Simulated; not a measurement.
# How much do the gradients of CaB₂H₈ depend on the method?

Cell: a Materials Project structure (computed, not necessarily an observed phase), taken as it stands.

```cif
data_CaB2H8
_symmetry_space_group_name_H-M 'P4_2/m'
_symmetry_Int_Tables_number 84
_cell_length_a 6.9789
_cell_length_b 6.9789
_cell_length_c 4.3620
_cell_angle_alpha 90.000
_cell_angle_beta 90.000
_cell_angle_gamma 90.000
loop_
_atom_site_label
_atom_site_type_symbol
_atom_site_symmetry_multiplicity
_atom_site_Wyckoff_symbol
_atom_site_fract_x
_atom_site_fract_y
_atom_site_fract_z
Ca Ca 2 d 0.0000 0.5000 0.5000
B B 4 j 0.7984 0.6836 0.0000
H7 H 4 j 0.6232 0.6951 0.0000
H11 H 8 k 0.8664 0.7611 0.7731
H19 H 4 j 0.8286 0.5099 0.0000
```

One atom of each set is listed.

First run. Method: Kohn–Sham DFT, PBE, plane waves and PAW, scalar-relativistic, 420 eV cutoff, Γ-centred 4×4×7 k-points, Fermi–Dirac smearing 0.02 eV.

| site | V_zz (10²¹ V/m²) | η |
| --- | --- | --- |
| Ca | 1.34 | 0.09 |
| B | 0.19 | 0.39 |
| H7 | 1.83 | 0.11 |
| H11 | 1.76 | 0.14 |
| H19 | 1.67 | 0.15 |

Second run. The same atoms and settings, except that the functional is r2SCAN and the cutoff is 500 eV.

Problem. What does the second run give?

Solution. 

```csv
site,V_zz,η,change of V_zz
Ca,1.39,0.11,+0.05
B,0.18,0.29,-0.01
H7,1.83,0.11,0.00
H11,1.76,0.15,0.00
H19,1.67,0.16,0.00
```

The largest change of V_zz is on Ca, from 1.34 to 1.39. In per cent, |V_zz| changes by +4 on Ca, 0 on H (all sites that start above 0.5).

The lattice is static: at room temperature BH₄ may turn and average the couplings of its hydrogen.

Time and hardware: of two timed runs behind this (inputs of 22 atoms), the shorter took 17 s of wall time and the longer 32 s, on one thread of Intel Xeon Platinum 8488C (Sapphire Rapids). Launch command: `dft run input.yaml --threads 1 --pin off --max-ram 2560MiB --backend cpu --events-out ev --progress --plain --runs-dir out`. The hosts were shared with other jobs. The program was a development build.
